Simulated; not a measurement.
Method: DFT PBE, scalar-relativistic, plane waves, PAW. All cells share a 420 eV cutoff and Γ-centred k meshes spaced about 0.3 Å⁻¹ or finer (0.25 for metals, 2π included). No spin polarisation.

Relaxed structures of Al2Pt, with energies over the first row. Coordination counts all near atoms (those within 1.25 times the shortest distance at each site; a plus sign parts nearer from farther groups).

```json
{"#": "1", "form": "fluorite type, Fm-3m", "sites": "Al 8c; Pt 4a", "V (Å³/atom)": "17.5", "coordination": "Al 4+6, Pt 8", "ΔE (meV/atom)": "0"}
{"#": "2", "form": "I4/mmm", "sites": "Al 4e; Pt 2a", "V (Å³/atom)": "15.3", "coordination": "Al 10, Pt 10", "ΔE (meV/atom)": "172"}
```

A further structure, relaxed alike:

```yaml
crystal:
  lattice:
    - [-3.03854, 3.03854, 2.67095]
    - [3.03854, -3.03854, 2.67095]
    - [3.03854, 3.03854, -2.67095]
  atoms:
    - { symbol: Al, position: [0.65996, 0.15996, 0.81991] }
    - { symbol: Al, position: [0.15996, 0.34004, 0.50000] }
    - { symbol: Al, position: [0.34004, 0.84004, 0.18009] }
    - { symbol: Al, position: [0.84004, 0.65996, 0.50000] }
    - { symbol: Pt, position: [0.25000, 0.25000, 0.00000] }
    - { symbol: Pt, position: [0.75000, 0.75000, 0.00000] }
```

Q: Place it among the others.

A: It is the highest, 201 meV/atom above row 1, with space group I4/mcm (No. 140) and 16.4 Å³/atom. Counting all near atoms, this cell has Al 5+10, Pt 10 and row 1 has Al 4+6, Pt 8. Al has 4 Pt at 2.65 Å, 1 Al at 2.75 Å and 10 Al at 3.09–3.30 Å; Pt is surrounded by 8 Al at 2.65 Å and 2 Pt at 2.67 Å.

The k mesh leaves some 4 meV/atom of noise in the energy of each metallic cell. These runs have no spin–orbit coupling, which can matter for Pt. With atoms moved at random, row 1 came back. Row 2 and the further cell had no clear such test and can be saddle points. Row 1 has the structure into which a cell as deposited in COD relaxes.

Wall times, where recorded: PBE cell relaxation (5 runs, 3 to 6 atoms), 3.3 to 15 s each on one thread; PBE phonon run, 18 s on 3 threads. They ran on AMD EPYC 9R45 (Zen 5). Launch command of the longest: `dft run input.yaml --threads 3 --pin off --max-ram 7680MiB --backend cpu --events-out ev --progress --plain --runs-dir out`. This isn't a like-for-like benchmark. The hosts were shared, so the times are rough. The program was a development build.
